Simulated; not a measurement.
**SrMg3: what symmetry allows forces and stress to be**

```yaml
crystal:
  lattice:
    - [3.56868, 0.00000, 0.00000]
    - [-1.78434, 3.09057, 0.00000]
    - [0.00000, 0.00000, 10.94239]
  atoms:
    - { symbol: Sr, position: [0.66667, 0.33333, 0.50000] }
    - { symbol: Mg, position: [0.66667, 0.33333, 0.00000] }
    - { symbol: Mg, position: [0.00000, 0.00000, 0.22818] }
    - { symbol: Mg, position: [0.06067, 0.12134, 0.77182] }
```

All numbers below come from an electronic-structure code, DFT PBEsol, scalar-relativistic, plane waves, PAW.

Cutoff 420 eV; k points 12×12×4 on the computed 4-atom cell (Γ-centred); Gaussian smearing, width 0.10 eV; no spin polarisation.

This distorted cell has space group Cm, with 2 operations.

Without a calculation: in which directions can each atom feel a force?

A force must be left unchanged by every operation that keeps its atom in place, so it lies in the space that those operations leave fixed. Atoms that the group maps onto each other feel forces of one size.
| atom | site symmetry | operations at the site | equivalent to atom | allowed force (Cartesian) |
| --- | --- | --- | --- | --- |
| Sr1 | m | 2 | 1 | in the plane normal to (1.00, 0.00, 0.00) |
| Mg2 | m | 2 | 2 | in the plane normal to (1.00, 0.00, 0.00) |
| Mg3 | m | 2 | 3 | in the plane normal to (1.00, 0.00, 0.00) |
| Mg4 | m | 2 | 4 | in the plane normal to (1.00, 0.00, 0.00) |

That leaves 8 independent force components of 12, tied by 2 conditions that the forces sum to zero, so 6 remain. A relaxation in this cell that keeps the symmetry moves the atoms in these directions alone.

And the stress tensor?

It must be invariant under the point group, which leaves 4 independent components: xz, xy vanish.

Do the computed values obey this?

Yes. Forces (eV/Å):
```
Sr1  0.000  0.072 -0.033
Mg2  0.000  0.079  0.047
Mg3  0.000  0.004 -0.056
Mg4  0.000 -0.155  0.042
```

Stress (GPa, compression positive, xx yy zz yz xz xy): -0.22 -1.31 -0.70 0.04 0.00 0.00. The program imposes the same operations on density, forces and stress, so this confirms the analysis and is no independent test of the calculation.

Run time: the PBEsol single point behind this (4 atoms in its input) took 57 s on one thread (processor not recorded). Launch command: `dft run input.yaml --threads 1 --pin off --max-ram 1331MiB --backend cpu --events-out ev --progress --plain --runs-dir out`. The program was a development build.
